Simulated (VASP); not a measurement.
# Ti2O (P-3m1) in VASP: further runs

Runs on Ti2O. Level: PBE. Tasks: single point.

All numbers are computed with VASP 6.6.1; they aren't measurements. Logs are shortened: lines on timing, memory, paths and dates and some standing lists are left out, and cuts for length are marked.

## 1. Starting point

The structure is trigonal, space group P-3m1 (No. 164). The conventional cell has a = 2.919 Å, b = 2.919 Å, c = 4.713 Å, α = 90.00°, β = 90.00°, γ = 120.00°. Ti (site symmetry 3m) is surrounded by 3 O at 2.14 Å. O (site symmetry -3m) has 6 Ti at 2.14 Å as nearest neighbours.

## 2. Single point, PBE, collinear spin, typed start

File INCAR:

```
ALGO = Normal
EDIFF = 1E-6
ENCUT = 520
GGA = PE
ISIF = 2
ISMEAR = 0
ISPIN = 2
LASPH = T
LCHARG = T
LELF = T
LMAXMIX = 4
LORBIT = 11
LREAL = F
LVHAR = T
LWAVE = F
MAGMOM = 1 1 0
NBANDS = 26
NELM = 150
PREC = Accurate
SIGMA = 0.1
```

File KPOINTS:

```
k-points
0
Gamma
  9 9 4
```

File POSCAR:

```
Ti2O
1.0
    2.9193980238      0.0000000000      0.0000000000
   -1.4596990119      2.5282728524      0.0000000000
    0.0000000000      0.0000000000      4.7130000000
Ti O
2 1
Direct
    0.6666666667      0.3333333333      0.2787400000
    0.3333333333      0.6666666667      0.7212600000
    0.0000000000      0.0000000000      0.0000000000
```

Potentials or basis: VASP PAW PBE potentials, release 64 (Ti_sv, O).

Launch:

```sh
$ cat potpaw_PBE.64/Ti_sv/POTCAR potpaw_PBE.64/O/POTCAR > POTCAR
$ mpirun -np 1 vasp_std > vasp.out
```

OUTCAR:

```text
EDIFF = 1E-6
   ENCUT = 520
   GGA = PE
   ISIF = 2
   ISMEAR = 0
   ISPIN = 2
   LASPH = T
   LORBIT = 11
   LREAL = F
   NELM = 150
   PREC = Accurate

 ion  position               nearest neighbor table
   1  0.667  0.333  0.279-   3 2.14   3 2.14   3 2.14   2 2.68   2 2.68   2 2.68
   2  0.333  0.667  0.721-   3 2.14   3 2.14   3 2.14   1 2.68   1 2.68   1 2.68
   3  0.000  0.000  0.000-   1 2.14   2 2.14   1 2.14   2 2.14   1 2.14   2 2.14

  LATTYP: Found a hexagonal cell.
 ALAT       =     2.9193980238
 C/A-ratio  =     1.6143739091

  Lattice vectors:

 A1 = (   2.9193980238,   0.0000000000,   0.0000000000)
 A2 = (  -1.4596990119,   2.5282728524,   0.0000000000)
 A3 = (   0.0000000000,   0.0000000000,   4.7130000000)

Analysis of symmetry for initial positions (statically):
=====================================================================
 Subroutine PRICEL returns:
 Original cell was already a primitive cell.

 Routine SETGRP: Setting up the symmetry group for a
 hexagonal supercell.

 Subroutine GETGRP returns: Found 12 space group operations
 (whereof 12 operations were pure point group operations)
 out of a pool of 24 trial point group operations.

The static configuration has the point symmetry D_3d.

Analysis of symmetry for dynamics (positions and initial velocities):
=====================================================================
 Subroutine PRICEL returns:
 Original cell was already a primitive cell.

 Routine SETGRP: Setting up the symmetry group for a
 hexagonal supercell.

 Subroutine GETGRP returns: Found 12 space group operations
 (whereof 12 operations were pure point group operations)
 out of a pool of 24 trial point group operations.

The dynamic configuration has the point symmetry D_3d.

Analysis of structural, dynamic, and magnetic symmetry:
=====================================================================
 Subroutine PRICEL returns:
 Original cell was already a primitive cell.

 Routine SETGRP: Setting up the symmetry group for a
 hexagonal supercell.

 Subroutine GETGRP returns: Found 12 space group operations
 (whereof 12 operations were pure point group operations)
 out of a pool of 24 trial point group operations.

The overall configuration has the point symmetry D_3d.

 Subroutine INISYM returns: Found 12 space group operations
 (whereof 12 operations are pure point group operations),
 and found     1 'primitive' translations

----------------------------------------------------------------------------------------

                                     Primitive cell

  volume of cell :      34.7868

  direct lattice vectors                    reciprocal lattice vectors
     2.919398024  0.000000000  0.000000000     0.342536369  0.197763465  0.000000000
    -1.459699012  2.528272852  0.000000000     0.000000000  0.395526930  0.000000000
     0.000000000  0.000000000  4.713000000     0.000000000  0.000000000  0.212179079

  length of vectors
     2.919398024  2.919398024  4.713000000     0.395526930  0.395526930  0.212179079

  position of ions in fractional coordinates (direct lattice)
     0.666666667  0.333333333  0.278740000
     0.333333333  0.666666667  0.721260000
     0.000000000  0.000000000  0.000000000

  ion indices of the primitive-cell ions
   primitive index   ion index
                 1           1
                 2           2
                 3           3

----------------------------------------------------------------------------------------

 KPOINTS: k-points

Automatic generation of k-mesh.
 Grid dimensions read from file:
 generate k-points for:    9    9    4

 Generating k-lattice:

  Cartesian coordinates                     Fractional coordinates (reciprocal lattice)
     0.038059597  0.021973718  0.000000000     0.111111111  0.000000000  0.000000000
     0.000000000  0.043947437  0.000000000     0.000000000  0.111111111  0.000000000
     0.000000000  0.000000000  0.053044770     0.000000000  0.000000000  0.250000000

  Length of vectors
     0.043947437  0.043947437  0.053044770

  Shift w.r.t. Gamma in fractional coordinates (k-lattice)
     0.000000000  0.000000000  0.000000000

 Subroutine IBZKPT returns following result:
 ===========================================

 Found     43 irreducible k-points:

 Following reciprocal coordinates:
            Coordinates               Weight
  0.000000  0.000000  0.000000      1.000000
  0.111111  0.000000  0.000000      6.000000
  0.222222  0.000000  0.000000      6.000000
  0.333333  0.000000  0.000000      6.000000
  0.444444  0.000000  0.000000      6.000000
  0.111111  0.111111  0.000000      6.000000
[... 16 lines left out ...]
  0.222222  0.111111  0.250000     12.000000
 -0.111111  0.333333  0.250000     12.000000
 [... further k-points ...]
   k-points           NKPTS =     43   k-points in BZ     NKDIM =     43   number of bands    NBANDS=     26
   number of dos      NEDOS =    301   number of ions     NIONS =      3
   total plane-waves  NPLWV =  20736
   dimension x,y,z NGX =    24 NGY =   24 NGZ =   36
   dimension x,y,z NGXF=    48 NGYF=   48 NGZF=   72
   ions per type =               2   1
   NGX,Y,Z   is equivalent  to a cutoff of  13.67, 13.67, 12.70 a.u.
   NGXF,Y,Z  is equivalent  to a cutoff of  27.33, 27.33, 25.40 a.u.
 SYSTEM =  unknown system
   PREC   = accura    normal or accurate (medium, high low for compatibility)
   ISTART =      0    job   : 0-new  1-cont  2-samecut
   ICHARG =      2    charge: 1-file 2-atom 10-const
   ISPIN  =      2    spin polarized calculation?
   LNONCOLLINEAR =      F non collinear calculations
   LSORBIT =      F    spin-orbit coupling
   LASPH  =      T    aspherical Exc in radial PAW
   ENCUT  =  520.0 eV  38.22 Ry    6.18 a.u.   5.43  5.43  8.76*2*pi/ulx,y,z
   NELM   =    150;   NELMIN=  2; NELMDL= -5     # of ELM steps
   EDIFF  = 0.1E-05   stopping-criterion for ELM
   LREAL  =      F    real-space projection
   EDIFFG = 0.1E-04   stopping-criterion for IOM
   NSW    =      0    number of steps for IOM
   IBRION =     -1    ionic relax: 0-MD 1-quasi-New 2-CG
   NFREE  =      0    steps in history (QN), initial steepest desc. (CG)
   ISIF   =      2    stress and relaxation
   ISYM   =      2    0-nonsym 1-usesym 2-fastsym
   POTIM  = 0.5000    time-step for ionic-motion
   TEBEG  =    0.0;   TEEND  =   0.0 temperature during run
   PSTRESS=    0.0 pullay stress
   NELECT =      30.0000    total number of electrons
   NUPDOWN=      -1.0000    fix difference up-down
   EMIN   =  10.00;   EMAX   =-10.00  energy-range for DOS
   EFERMI =   0.00;   METHOD = LEGACY
   ISMEAR =     0;   SIGMA  =   0.10  broadening in eV -4-tet -1-fermi 0-gaus
   EFERMI_NEDOS =   21; number of points for ismear=-14 and -15
   IALGO  =     38    algorithm
   IMIX   =      4    mixing-type and parameters
     AMIX     =   0.40;   BMIX     =  1.00
     AMIX_MAG =   1.60;   BMIX_MAG =  1.00
  volume/ion in A,a.u.               =      11.60        78.25
  Fermi-wavevector in a.u.,A,eV,Ry     =   1.558274  2.944710 33.037889  2.428216
  Thomas-Fermi vector in A             =   2.661802
   LORBIT       =     11    0 simple, 1 ext, 2 COOP (PROOUT), +10 PAW based schemes
   GGA     = PE    functional components
   LHFCALC =     F    Hartree Fock is set to
   AEXX    =    0.0000 exact exchange contribution
   IVDW    =     0    specifies the selected vdW correction
   LEPSILON=     F    determine dielectric tensor
   LRPA    =     F    only Hartree local field effects (RPA)
 spin polarized calculation
 Gauss-broadening in eV      SIGMA  =   0.10
  energy-cutoff  :      520.00
  volume of cell :       34.79
 maximum number of plane-waves:       966
 NGX is ok and might be reduce to    24
   NGX = 11   NGY = 11   NGZ = 17

 number of electron      29.9999990 magnetization      -0.0001401

 number of electron      29.9999990 magnetization       0.0000173

 Free energy of the ion-electron system (eV)
  ---------------------------------------------------
  ext. energy  EPLUGINS =         0.00000000
  ---------------------------------------------------
  free energy    TOTEN  =       -25.92364826 eV

  energy without entropy =      -25.91922386  energy(sigma->0) =      -25.92143606

 E-fermi :  10.5368     XC(G=0): -12.5194

 val. band max:       10.4754428530   @ k =   0.0000   0.1111   0.2500
 cond. band min:      10.5417738268   @ k =   0.0000   0.0000   0.5000
 fundamental gap:      0.0663309737
 Fermi energy:        10.5368489471

 spin component 1

 k-point     1 :       0.0000    0.0000    0.0000
  band No.  band energies     occupation
      1     -46.7238      1.00000
      2     -46.5432      1.00000
      3     -23.4541      1.00000
      4     -22.6745      1.00000
      5     -22.6745      1.00000
      6     -22.5681      1.00000
[... 18 lines left out ...]
     25      20.4478      0.00000
     26      27.1085      0.00000

 k-point     2 :       0.1111    0.0000    0.0000
  band No.  band energies     occupation
      1     -46.7094      1.00000
      2     -46.5385      1.00000
      3     -23.4164      1.00000
      4     -22.7572      1.00000
      5     -22.6972      1.00000
      6     -22.6210      1.00000
[... 18 lines left out ...]
     25      20.3976      0.00000
     26      25.5461      0.00000

 k-point     3 :       0.2222    0.0000    0.0000
  band No.  band energies     occupation
      1     -46.6714      1.00000
      2     -46.5279      1.00000
      3     -23.3161      1.00000
      4     -22.9391      1.00000
      5     -22.7859      1.00000
      6     -22.7509      1.00000
[... 572 lines left out ...]
 k-point    23 :       0.2222    0.1111    0.2500
  band No.  band energies     occupation
      1     -46.6306      1.00000
      2     -46.5315      1.00000
      3     -23.2394      1.00000
      4     -23.0780      1.00000
      5     -22.8593      1.00000
      6     -22.7617      1.00000
[... 18 lines left out ...]
     25      22.2400      0.00000
     26      23.4118      0.00000

 k-point    24 :      -0.1111    0.3333    0.2500
  band No.  band energies     occupation
      1     -46.6305      1.00000
      2     -46.5316      1.00000
      3     -23.2191      1.00000
      4     -23.0493      1.00000
      5     -22.9278      1.00000
      6     -22.7577      1.00000
[... 18 lines left out ...]
     25      22.1564      0.00000
     26      22.9539      0.00000

 [... further k-points ...]

 spin component 2

 k-point     1 :       0.0000    0.0000    0.0000
  band No.  band energies     occupation
      1     -46.7238      1.00000
      2     -46.5432      1.00000
      3     -23.4541      1.00000
      4     -22.6745      1.00000
      5     -22.6745      1.00000
      6     -22.5681      1.00000
[... 18 lines left out ...]
     25      20.4477      0.00000
     26      27.1094      0.00000

 k-point     2 :       0.1111    0.0000    0.0000
  band No.  band energies     occupation
      1     -46.7095      1.00000
      2     -46.5385      1.00000
      3     -23.4164      1.00000
      4     -22.7572      1.00000
      5     -22.6972      1.00000
      6     -22.6210      1.00000
[... 18 lines left out ...]
     25      20.3975      0.00000
     26      25.5461      0.00000

 k-point     3 :       0.2222    0.0000    0.0000
  band No.  band energies     occupation
      1     -46.6715      1.00000
      2     -46.5279      1.00000
      3     -23.3162      1.00000
      4     -22.9391      1.00000
      5     -22.7859      1.00000
      6     -22.7509      1.00000
[... 572 lines left out ...]
 k-point    23 :       0.2222    0.1111    0.2500
  band No.  band energies     occupation
      1     -46.6307      1.00000
      2     -46.5315      1.00000
      3     -23.2394      1.00000
      4     -23.0780      1.00000
      5     -22.8593      1.00000
      6     -22.7617      1.00000
[... 18 lines left out ...]
     25      22.2400      0.00000
     26      23.4105      0.00000

 k-point    24 :      -0.1111    0.3333    0.2500
  band No.  band energies     occupation
      1     -46.6306      1.00000
      2     -46.5316      1.00000
      3     -23.2191      1.00000
      4     -23.0493      1.00000
      5     -22.9278      1.00000
      6     -22.7577      1.00000
[... 18 lines left out ...]
     25      22.1562      0.00000
     26      22.9538      0.00000

 [... further k-points ...]

------------------------ aborting loop because EDIFF is reached ----------------------------------------

  FORCE on cell =-STRESS in cart. coord.  units (eV):
  Direction    XX          YY          ZZ          XY          YZ          ZX
  --------------------------------------------------------------------------------------
  -------------------------------------------------------------------------------------
  Total        2.2641685      2.2641685      3.3845848      0.0000000      0.0000000      0.0000000
  in kB      104.2808679    104.2808679    155.8839102      0.0000000      0.0000000      0.0000000
  external PRESSURE =     121.4818820 kB  Pullay stress =       0.0000000 kB

 VOLUME and BASIS-vectors are now :
 -----------------------------------------------------------------------------
  energy-cutoff  :      520.00
  volume of cell :       34.79
      direct lattice vectors                 reciprocal lattice vectors
     2.919398024  0.000000000  0.000000000     0.342536369  0.197763465  0.000000000
    -1.459699012  2.528272852  0.000000000     0.000000000  0.395526930  0.000000000
     0.000000000  0.000000000  4.713000000     0.000000000  0.000000000  0.212179079

 POSITION                                       TOTAL-FORCE (eV/Angst)
 -----------------------------------------------------------------------------------
      1.45970      0.84276      1.31370         0.000000      0.000000     -1.014488
     -0.00000      1.68552      3.39930        -0.000000     -0.000000      1.014488
      0.00000      0.00000      0.00000        -0.000000      0.000000      0.000000
 -----------------------------------------------------------------------------------
    total drift:                               -0.000000      0.000000      0.000000

  FREE ENERGIE OF THE ION-ELECTRON SYSTEM (eV)
  ---------------------------------------------------
  free  energy   TOTEN  =       -25.9236482617 eV

  energy  without entropy=      -25.9192238631  energy(sigma->0) =      -25.92143606

 total charge

# of ion       s       p       d       tot
------------------------------------------
    1        2.221   6.187   1.948  10.356
    2        2.221   6.187   1.948  10.356
    3        1.558   3.504   0.000   5.063
--------------------------------------------------
tot          6.000  15.879   3.896  25.775

 magnetization (x)

# of ion       s       p       d       tot
------------------------------------------
    1        0.000  -0.000  -0.000  -0.000
    2        0.000  -0.000  -0.000  -0.000
    3       -0.000   0.000   0.000   0.000
--------------------------------------------------
tot          0.000   0.000  -0.000   0.000
```

Wall time 29 s (1 thread of Intel Xeon 6975P-C (Granite Rapids), shared host); peak memory 0.2 GiB.

What came out:

```
Free energy                                           : -25.9236 eV
Pressure                                              : 12.1 GPa
Largest force                                         : 1.014 eV/Å
Band gap on the k mesh                                : none (metal or under the smearing width)
Net moment                                            : 0.00 μB per cell
Valence electrons inside the program's atomic spheres : Ti 10.36; O 5.06
```

Forces on the atoms (eV/Å):
```
Ti   0.000  0.000 -1.014
Ti   0.000  0.000  1.014
O    0.000  0.000  0.000
```

Caveat: semilocal functionals often make such compounds metallic where correlation or magnetic order opens a gap, which also shifts bond lengths; forces of over 1 eV/Å show positions far from the minimum, so gaps and moduli don't describe the material at rest.

(Continued in part 2 of 2.)
